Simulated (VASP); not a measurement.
# CsI (Fm-3m) in VASP: a series of runs, part 3 of 3

VASP 6.6.1.

## Step 5: Single point, PBEsol

File INCAR:

```
SYSTEM = CsI
ADDGRID = .False. ; ALGO = Normal
EDIFF = 1E-8 ; ENCUT = 900
GGA = PS ; ISIF = 2
ISMEAR = 0 ; LASPH = .True.
LCHARG = .False. ; LREAL = .False.
LWAVE = .False. ; NELM = 100
PREC = Accurate ; SIGMA = 0.02
```

File KPOINTS:

```
k-points
0
Gamma
  9 9 9
  0 0 0
```

File POSCAR:

```
CsI
1.0
    0.0000000000      3.9050812520      3.9050812520
    3.9050812520      0.0000000000      3.9050812520
    3.9050812520      3.9050812520      0.0000000000
Cs I
1 1
Direct
    0.0000000000      0.0000000000      0.0000000000
    0.5000000000      0.5000000000      0.5000000000
```

Potentials or basis: VASP PAW PBE potentials, release 64 (Cs_sv, I).

The run is started by

```console
cat potpaw_PBE.64/Cs_sv/POTCAR potpaw_PBE.64/I/POTCAR > POTCAR
mpirun -np 1 vasp_std > vasp.out
```

OUTCAR:

```text
SYSTEM = CsI
   EDIFF = 1E-8
   ENCUT = 900
   GGA = PS
   ISIF = 2
   ISMEAR = 0
   LASPH = .True.
   LREAL = .False.
   NELM = 100
   PREC = Accurate

 ion  position               nearest neighbor table
   1  0.000  0.000  0.000-
   2  0.500  0.500  0.500-

  LATTYP: Found a face centered cubic cell.
 ALAT       =     7.8101625040

  Lattice vectors:

 A1 = (   0.0000000000,   3.9050812520,   3.9050812520)
 A2 = (   3.9050812520,   0.0000000000,   3.9050812520)
 A3 = (   3.9050812520,   3.9050812520,   0.0000000000)

Analysis of symmetry for initial positions (statically):
=====================================================================
 Subroutine PRICEL returns:
 Original cell was already a primitive cell.

 Routine SETGRP: Setting up the symmetry group for a
 face centered cubic supercell.

 Subroutine GETGRP returns: Found 48 space group operations
 (whereof 48 operations were pure point group operations)
 out of a pool of 48 trial point group operations.

The static configuration has the point symmetry O_h .

Analysis of symmetry for dynamics (positions and initial velocities):
=====================================================================
 Subroutine PRICEL returns:
 Original cell was already a primitive cell.

 Routine SETGRP: Setting up the symmetry group for a
 face centered cubic supercell.

 Subroutine GETGRP returns: Found 48 space group operations
 (whereof 48 operations were pure point group operations)
 out of a pool of 48 trial point group operations.

The dynamic configuration has the point symmetry O_h .

 Subroutine INISYM returns: Found 48 space group operations
 (whereof 48 operations are pure point group operations),
 and found     1 'primitive' translations

----------------------------------------------------------------------------------------

                                     Primitive cell

  volume of cell :     119.1023

  direct lattice vectors                    reciprocal lattice vectors
     0.000000000  3.905081252  3.905081252    -0.128038309  0.128038309  0.128038309
     3.905081252  0.000000000  3.905081252     0.128038309 -0.128038309  0.128038309
     3.905081252  3.905081252  0.000000000     0.128038309  0.128038309 -0.128038309

  length of vectors
     5.522618869  5.522618869  5.522618869     0.221768856  0.221768856  0.221768856

  position of ions in fractional coordinates (direct lattice)
     0.000000000  0.000000000  0.000000000
     0.500000000  0.500000000  0.500000000

  ion indices of the primitive-cell ions
   primitive index   ion index
                 1           1
                 2           2

----------------------------------------------------------------------------------------

 KPOINTS: k-points

Automatic generation of k-mesh.
 Grid dimensions read from file:
 generate k-points for:    9    9    9

 Generating k-lattice:

  Cartesian coordinates                     Fractional coordinates (reciprocal lattice)
    -0.014226479  0.014226479  0.014226479     0.111111111  0.000000000  0.000000000
     0.014226479 -0.014226479  0.014226479     0.000000000  0.111111111  0.000000000
     0.014226479  0.014226479 -0.014226479     0.000000000  0.000000000  0.111111111

  Length of vectors
     0.024640984  0.024640984  0.024640984

  Shift w.r.t. Gamma in fractional coordinates (k-lattice)
     0.000000000  0.000000000  0.000000000

 Subroutine IBZKPT returns following result:
 ===========================================

 Found     35 irreducible k-points:

 Following reciprocal coordinates:
            Coordinates               Weight
  0.000000  0.000000  0.000000      1.000000
  0.111111  0.000000  0.000000      8.000000
  0.222222  0.000000  0.000000      8.000000
  0.333333  0.000000  0.000000      8.000000
  0.444444  0.000000  0.000000      8.000000
  0.111111  0.111111  0.000000      6.000000
[... 16 lines left out ...]
 -0.333333  0.333333  0.000000     12.000000
  0.444444  0.444444  0.000000      6.000000
 [... further k-points ...]
   k-points           NKPTS =     35   k-points in BZ     NKDIM =     35   number of bands    NBANDS=     12
   number of dos      NEDOS =    301   number of ions     NIONS =      2
   total plane-waves  NPLWV = 157464
   dimension x,y,z NGX =    54 NGY =   54 NGZ =   54
   dimension x,y,z NGXF=   108 NGYF=  108 NGZF=  108
   ions per type =               1   1
   NGX,Y,Z   is equivalent  to a cutoff of  16.26, 16.26, 16.26 a.u.
   NGXF,Y,Z  is equivalent  to a cutoff of  32.51, 32.51, 32.51 a.u.
 SYSTEM =  CsI
   PREC   = accura    normal or accurate (medium, high low for compatibility)
   ISTART =      0    job   : 0-new  1-cont  2-samecut
   ICHARG =      2    charge: 1-file 2-atom 10-const
   ISPIN  =      1    spin polarized calculation?
   LNONCOLLINEAR =      F non collinear calculations
   LSORBIT =      F    spin-orbit coupling
   LASPH  =      T    aspherical Exc in radial PAW
   ENCUT  =  900.0 eV  66.15 Ry    8.13 a.u.  13.51 13.51 13.51*2*pi/ulx,y,z
   NELM   =    100;   NELMIN=  2; NELMDL= -5     # of ELM steps
   EDIFF  = 0.1E-07   stopping-criterion for ELM
   LREAL  =      F    real-space projection
   EDIFFG = 0.1E-06   stopping-criterion for IOM
   NSW    =      0    number of steps for IOM
   IBRION =     -1    ionic relax: 0-MD 1-quasi-New 2-CG
   NFREE  =      0    steps in history (QN), initial steepest desc. (CG)
   ISIF   =      2    stress and relaxation
   ISYM   =      2    0-nonsym 1-usesym 2-fastsym
   POTIM  = 0.5000    time-step for ionic-motion
   TEBEG  =    0.0;   TEEND  =   0.0 temperature during run
   PSTRESS=    0.0 pullay stress
   NELECT =      16.0000    total number of electrons
   NUPDOWN=      -1.0000    fix difference up-down
   EMIN   =  10.00;   EMAX   =-10.00  energy-range for DOS
   EFERMI =   0.00;   METHOD = LEGACY
   ISMEAR =     0;   SIGMA  =   0.02  broadening in eV -4-tet -1-fermi 0-gaus
   EFERMI_NEDOS =   21; number of points for ismear=-14 and -15
   IALGO  =     38    algorithm
   IMIX   =      4    mixing-type and parameters
     AMIX     =   0.40;   BMIX     =  1.00
     AMIX_MAG =   1.60;   BMIX_MAG =  1.00
  volume/ion in A,a.u.               =      59.55       401.87
  Fermi-wavevector in a.u.,A,eV,Ry     =   0.838445  1.584432  9.564767  0.702991
  Thomas-Fermi vector in A             =   1.952501
   LORBIT       =      0    0 simple, 1 ext, 2 COOP (PROOUT), +10 PAW based schemes
   GGA     = PS    functional components
   LHFCALC =     F    Hartree Fock is set to
   AEXX    =    0.0000 exact exchange contribution
   IVDW    =     0    specifies the selected vdW correction
   LEPSILON=     F    determine dielectric tensor
   LRPA    =     F    only Hartree local field effects (RPA)
 non-spin polarized calculation
 Gauss-broadening in eV      SIGMA  =   0.02
  energy-cutoff  :      900.00
  volume of cell :      119.10
 maximum number of plane-waves:      7391
 NGX is ok and might be reduce to    54
   NGX = 27   NGY = 27   NGZ = 27

 number of electron      15.9999999 magnetization

 Free energy of the ion-electron system (eV)
  ---------------------------------------------------
  ext. energy  EPLUGINS =         0.00000000
  ---------------------------------------------------
  free energy    TOTEN  =        -5.75451746 eV

  energy without entropy =       -5.75451746  energy(sigma->0) =       -5.75451746

 E-fermi :  -0.6849     XC(G=0):  -6.8741

 val. band max:       -0.8507705844   @ k =   0.0000   0.0000   0.0000
 cond. band min:       2.9258960702   @ k =   0.0000   0.0000   0.0000
 fundamental gap:      3.7766666545
 Fermi energy:        -0.6848856596

 k-point     1 :       0.0000    0.0000    0.0000
  band No.  band energies     occupation
      1     -20.7968      2.00000
      2     -11.0689      2.00000
      3      -7.5753      2.00000
      4      -7.5753      2.00000
      5      -7.5753      2.00000
      6      -0.8508      2.00000
      7      -0.8508      2.00000
      8      -0.8508      2.00000
      9       2.9259      0.00000
     10       4.7637      0.00000
     11       4.7637      0.00000
     12       4.7637      0.00000
[... 331 lines left out ...]
 k-point    24 :       0.4444    0.4444    0.0000
  band No.  band energies     occupation
      1     -20.7875      2.00000
      2     -11.0417      2.00000
      3      -7.7233      2.00000
      4      -7.6386      2.00000
      5      -7.6386      2.00000
      6      -1.1820      2.00000
      7      -0.9493      2.00000
      8      -0.9493      2.00000
      9       3.5845      0.00000
     10       4.8482      0.00000
     11       6.0554      0.00000
     12       6.5439      0.00000

 [... further k-points ...]
[... 5 lines left out ...]
  --------------------------------------------------------------------------------------
  -------------------------------------------------------------------------------------
  Total       -0.3976180     -0.3976180     -0.3976180     -0.0000000     -0.0000000      0.0000000
  in kB       -5.3488003     -5.3488003     -5.3488003     -0.0000000     -0.0000000      0.0000000
  external PRESSURE =      -5.3488003 kB  Pullay stress =       0.0000000 kB

 VOLUME and BASIS-vectors are now :
 -----------------------------------------------------------------------------
  energy-cutoff  :      900.00
  volume of cell :      119.10
      direct lattice vectors                 reciprocal lattice vectors
     0.000000000  3.905081252  3.905081252    -0.128038309  0.128038309  0.128038309
     3.905081252  0.000000000  3.905081252     0.128038309 -0.128038309  0.128038309
     3.905081252  3.905081252  0.000000000     0.128038309  0.128038309 -0.128038309

 POSITION                                       TOTAL-FORCE (eV/Angst)
 -----------------------------------------------------------------------------------
      0.00000      0.00000      0.00000         0.000000      0.000000     -0.000000
      3.90508      3.90508      3.90508         0.000000      0.000000      0.000000
 -----------------------------------------------------------------------------------
    total drift:                                0.000000      0.000000      0.000000

  FREE ENERGIE OF THE ION-ELECTRON SYSTEM (eV)
  ---------------------------------------------------
  free  energy   TOTEN  =        -5.7545174606 eV

  energy  without entropy=       -5.7545174606  energy(sigma->0) =       -5.75451746
```

OSZICAR:

```text
N       E                     dE             d eps       ncg     rms          rms(c)
DAV:   1     0.115561513561E+03    0.11556E+03   -0.79689E+03   840   0.164E+03
DAV:   2     0.549051147960E+01   -0.11007E+03   -0.10270E+03  1348   0.184E+02
DAV:   3    -0.568335840715E+01   -0.11174E+02   -0.11135E+02  1048   0.680E+01
DAV:   4    -0.589072337854E+01   -0.20736E+00   -0.20727E+00  1052   0.110E+01
DAV:   5    -0.589346631048E+01   -0.27429E-02   -0.27427E-02  1088   0.137E+00    0.140E+00
DAV:   6    -0.575662306440E+01    0.13684E+00   -0.19977E-01   956   0.194E+00    0.101E+00
DAV:   7    -0.574177248085E+01    0.14851E-01   -0.14276E-01  1012   0.168E+00    0.577E-01
DAV:   8    -0.575263203189E+01   -0.10860E-01   -0.12814E-02   948   0.711E-01    0.705E-02
DAV:   9    -0.575428960433E+01   -0.16576E-02   -0.23138E-03  1016   0.274E-01    0.800E-02
DAV:  10    -0.575449324179E+01   -0.20364E-03   -0.22238E-04  1004   0.921E-02    0.164E-02
DAV:  11    -0.575451137843E+01   -0.18137E-04   -0.96873E-05  1004   0.530E-02    0.765E-03
DAV:  12    -0.575451696782E+01   -0.55894E-05   -0.10227E-05  1020   0.219E-02    0.435E-03
DAV:  13    -0.575451720090E+01   -0.23308E-06   -0.79542E-07  1040   0.446E-03    0.209E-03
DAV:  14    -0.575451745205E+01   -0.25115E-06   -0.46583E-07   996   0.382E-03    0.586E-04
DAV:  15    -0.575451746063E+01   -0.85802E-08   -0.16853E-08  1012   0.845E-04
   1 F= -.57545175E+01 E0= -.57545175E+01  d E =-.616254E-34
```

stdout:

```text
POSCAR found type information on POSCAR CsI
 POSCAR found :  2 types and       2 ions
 scaLAPACK will be used
 -----------------------------------------------------------------------------
|                                                                             |
|                                                                             |
|     You enforced a specific xc type in the INCAR file but a different       |
|     I HOPE YOU KNOW WHAT YOU ARE DOING!                                     |
|                                                                             |
 -----------------------------------------------------------------------------

 LDA part: xc-table for (Slater+PW92), standard interpolation
 POSCAR, INCAR and KPOINTS ok, starting setup
 FFT: planning ... GRIDC
 FFT: planning ... GRID_SOFT
 FFT: planning ... GRID
 WAVECAR not read
 entering main loop
```

Wall time 95 s (1 thread of AMD EPYC 9R45 (Zen 5), shared host); peak memory 0.4 GiB.

What came out:

```yaml
Free_energy: -5.7545 eV
Pressure: -0.5 GPa
Band_gap_on_the_k_mesh: 3.78 eV, direct
```

Caveat: the PAW data sets were made with another functional, which shifts forces and pressure a little; spin-orbit coupling is left out, which moves the levels of the heavy elements; an odd mesh through Γ misses points on the zone boundary, where band edges often lie.

## Step 6: The reference run

An earlier run on the cell as given: functional PBE; potentials or basis VASP PAW PBE potentials, release 64 (Cs_sv, I); cutoff 520 eV; k mesh 6 × 6 × 6; occupations fermi-dirac, width 0.05 eV; no spin polarisation.

- Pressure: 0.2 GPa
- Band gap on the k mesh: 3.90 eV, direct

## Step 7: The runs side by side

```tsv
task	level	potentials or basis	cell	k mesh	cutoff (eV)	smearing	grid for exact exchange (PRECFOCK)	gap on the mesh (eV)	pressure (GPa)	relaxed volume (Å³/atom)
relaxation of cell and atoms	RPBE+D4	VASP PAW PBE potentials, release 64 (Cs_sv, I)	relaxed	6 × 6 × 6	600	fermi-dirac 0.05 eV	-	4.10	0.0	62.17
atomic charges	HSE03	VASP PAW PBE potentials, release 64 (Cs_sv, I)	as given	4 × 4 × 4	520	gaussian 0.01 eV	Fast	4.64	0.0	-
relaxation of cell and atoms	PBEsol+D3	VASP PAW PBE potentials, release 54 (Cs_sv, I)	relaxed	6 × 6 × 6	600	gaussian 0.1 eV	-	3.88	0.0	56.22
single point	PBEsol	VASP PAW PBE potentials, release 64 (Cs_sv, I)	as given	9 × 9 × 9	900	gaussian 0.02 eV	-	3.78	-0.5	-
single point	PBE	VASP PAW PBE potentials, release 64 (Cs_sv, I)	as given	6 × 6 × 6	520	fermi-dirac 0.05 eV	-	3.90	0.2	-
```

Alike in all rows: no spin polarisation.

Caveats: spin-orbit coupling is left out, which moves the levels of the heavy elements; the PAW data sets were made with another functional, which shifts forces and pressure a little (some runs); an odd mesh through Γ misses points on the zone boundary, where band edges often lie (some runs).

Total energies depend on the potentials used, so only differences within one code and one set of settings carry meaning.
